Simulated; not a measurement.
Runs of the program on Ti2Ag. Symmetry: I4/mmm, No. 139, tetragonal system. Conventional cell: a = 2.945 Å, b = 2.945 Å, c = 11.824 Å, α = 90.00°, β = 90.00°, γ = 90.00°. Around Ag (site symmetry 4/mmm) lie 8 Ti at 2.91 Å and 4 Ag at 2.95 Å. Ti (site symmetry 4mm) is surrounded by 8 Ti at 2.79 to 2.95 Å and 4 Ag at 2.91 Å. The cell comes from a database or a generator and needn't be the stable form of this composition.

```tsv
task	level	potentials or basis	spin	k mesh	cutoff (eV)	basis error allowed	pressure (GPa)	largest force (eV/Å)
band structure	PBEsol	all-electron LAPW, scalar-relativistic	off	10 × 10 × 10	218	0.002 eV/atom	-3.5	0.03
band structure	PBEsol	all-electron LAPW, relativistic spinors	SOC, no magnetisation	10 × 10 × 10	221	0.002 eV/atom	-3.5	0.02
band structure	r2SCAN	all-electron LAPW, scalar-relativistic	off	13 × 13 × 13	218	0.002 eV/atom	-0.1	0.02
single point	PBEsol	all-electron LAPW, scalar-relativistic	off	13 × 13 × 13	236	0.001 eV/atom	(a)	-
```

Alike in all rows: cell as given; smearing fermi-dirac 0.05 eV.

Q: Estimate the missing entries.

A: (a) -3.4.

Caveats: the k mesh is thin for a metal, which can move the energy by tens of meV per atom (some runs).

Not every run made on this cell is shown here.

Wall time of the runs with 3 atoms in the input: r2SCAN band structure, 31 s; PBEsol band structure, 33 s; PBEsol single point, 40 s; PBEsol band structure with spin-orbit coupling, 3.7 min. They ran on 2 threads of various Arm Neoverse and Intel Xeon processors. The times give a sense of scale, and aren't a controlled comparison. The hosts were shared, and the program was a development build.
